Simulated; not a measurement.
## AlH2PbO2F3 — field gradients at the nuclei

The cell is a computed structure from the Materials Project (it need not be an observed phase), atoms as given.

```cif
data_AlH2PbO2F3
_symmetry_space_group_name_H-M 'P-1'
_symmetry_Int_Tables_number 2
_cell_length_a 5.0816
_cell_length_b 6.3966
_cell_length_c 6.9234
_cell_angle_alpha 74.522
_cell_angle_beta 89.611
_cell_angle_gamma 72.382
loop_
_atom_site_label
_atom_site_type_symbol
_atom_site_symmetry_multiplicity
_atom_site_Wyckoff_symbol
_atom_site_fract_x
_atom_site_fract_y
_atom_site_fract_z
Al Al 2 i 0.8382 0.1853 0.3260
H3 H 2 i 0.2661 0.1857 0.5231
H5 H 2 i 0.2684 0.1442 0.1379
Pb Pb 2 i 0.2044 0.6890 0.1934
O9 O 2 i 0.0991 0.1362 0.5473
O11 O 2 i 0.0957 0.1031 0.1370
F13 F 2 i 0.5712 0.2060 0.1369
F15 F 2 i 0.5553 0.2602 0.4887
F17 F 2 i 0.8120 0.4856 0.2285
```

One atom of each set is listed.

Computed with an electronic-structure code: DFT, r2SCAN, plane waves and PAW, scalar-relativistic, 500 eV cutoff, Γ-centred 5×4×4 k-points, Fermi–Dirac smearing 0.02 eV.

V_zz is the principal component of the electric field gradient with the largest magnitude, η = (V_xx − V_yy)/V_zz and C_Q = eQV_zz/h.

²⁷Al: I = 5/2, Q = 146.6 mb; ²H: I = 1, Q = 2.858 mb; O-17: I = 5/2, Q = -25.58 mb. Quadrupole moments are those of Pyykkö's year-2017 table.

```tsv
site	atoms	first shell	V_zz (10²¹ V/m²)	η	C_Q (MHz)
Al	2	3 F at 1.82–1.85 Å, 3 O at 1.90–1.94 Å	0.41	0.47	1.46
H3	2	1 O at 0.99 Å; also 1 F at 1.67 Å	3.16	0.04	0.218
H5	2	1 O at 0.99 Å; also 1 F at 1.70 Å	3.24	0.03	0.224
Pb	2	3 O at 2.46–2.62 Å, 3 F at 2.57–2.67 Å; also 2 F at 2.95–3.00 Å	-17.56	0.92	–
O9	2	1 H at 0.99 Å, 2 Al at 1.93–1.94 Å; also 1 Pb at 2.62 Å	9.61	0.28	-5.94
O11	2	1 H at 0.99 Å, 1 Al at 1.90 Å, angle 117°; also 2 Pb at 2.46–2.55 Å	9.33	0.17	-5.77
F13	2	1 Al at 1.84 Å; also 1 H at 1.70 Å, 2 Pb at 2.57–3.21 Å	5.46	0.64	–
F15	2	1 Al at 1.85 Å; also 1 H at 1.67 Å, 2 Pb at 2.66–3.00 Å	5.75	0.60	–
F17	2	1 Al at 1.82 Å; also 2 Pb at 2.67–2.95 Å	6.37	0.52	–
```

At F13, F15 and F17 V_zz points along its bond to Al (within 9°) in each case. At H3 and H5 V_zz points along its bond to O (within 1°) in each case. At O9 V_zz points along its shortest bond, to H (within 5°).

Pb, F have no stable isotope with a ground-state quadrupole moment in the table, so no C_Q is given.

At this cell the principal stresses reach 5 GPa in size with r2SCAN, which can matter for small gradients. The largest force is 0.6 eV/Å, so the atoms aren't at the calculated equilibrium and relaxing them would move these values. Spin–orbit coupling is left out, which by the program's warning shifts gradients at and beside heavy atoms such as Pb by some per cent, and by up to a factor of two. With these PAW files V_zz is typically within 2 to 3 % of all-electron values, but misses above 10 % occur on Al.

Cost: the run behind this (18 atoms in its input) took 2 min (wall time) on one thread of Arm Neoverse V1. Launch command: `dft run input.yaml --threads 1 --pin off --max-ram 2560MiB --backend cpu --events-out ev --progress --plain --runs-dir out`. The host was shared with other jobs. The program was a development build.
